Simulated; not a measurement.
# NbAs2: the effect of Hubbard term

The system is NbAs2.

```
Nb As
1.0
     4.68400   -1.69800    0.00000
     4.68400    1.69800    0.00000
    -3.83093    0.00000    6.79326
Nb As
2 4
Direct
  0.84260 0.84260 0.80350
  0.15740 0.15740 0.19650
  0.14000 0.14000 0.52800
  0.86000 0.86000 0.47200
  0.59410 0.59410 0.89160
  0.40590 0.40590 0.10840
```

Alike in all runs:

```yaml
Program: an electronic-structure code
Task: projected density of states
Functional: PBEsol
Potentials_or_basis: built-in PAW
Cutoff: "420 eV (not typed: the program's choice for these potentials)"
k_mesh: 9 × 9 × 4
Occupations: fermi-dirac, width 0.05 eV
Spin: no spin polarisation
Hubbard_projectors: ortho-atomic (the default)
Double_counting: fll (the default)
```

```tsv
Hubbard term	pressure (GPa)	largest force (eV/Å)
none	-2.4	0.19
Nb d U = 1 eV	-2.1	0.18
Nb d U = 2 eV	-1.8	0.17
Nb d U = 3 eV	-1.6	0.17
Nb d U = 4 eV	-1.2	0.17
Nb d U = 5 eV	-0.9	0.18
Nb d U = 6 eV	-0.4	0.20
Nb d U = 8 eV	?	?
```

Task: What does the run with Hubbard term Nb d U = 8 eV give?

Result: Pressure 0.9 GPa; largest force 0.34 eV/Å.

Worked out: A parabola through the other rows of the pressure, of slope 0.488 GPa per eV there, extrapolates to 0.5 GPa, against the run's 0.9. A parabola through the other rows of the largest force, of slope 0.0308 eV/Å per eV there, extrapolates to 0.25 eV/Å, against the run's 0.34.

Caveats: the PAW data sets come from PBE, with cores solved anew for the run's functional, which leaves a small shift of forces and pressure; the density of states is complete only up to the lowest level of the last band computed; U without spin polarisation on a metal has little footing (some runs); the U is typed as a test and isn't derived for this compound (some runs).

Time and hardware: 8 timed runs behind this (inputs of 6 atoms) took 18 to 26 s of wall time each (median 22 s), on 2 threads of AMD EPYC 9R45 (Zen 5). Launch command: `dft run input.yaml --threads 2 --pin off --max-ram 5632MiB --backend cpu --events-out ev --progress --plain --runs-dir out`. The hosts were shared, so the times are rough. The program was a development build.
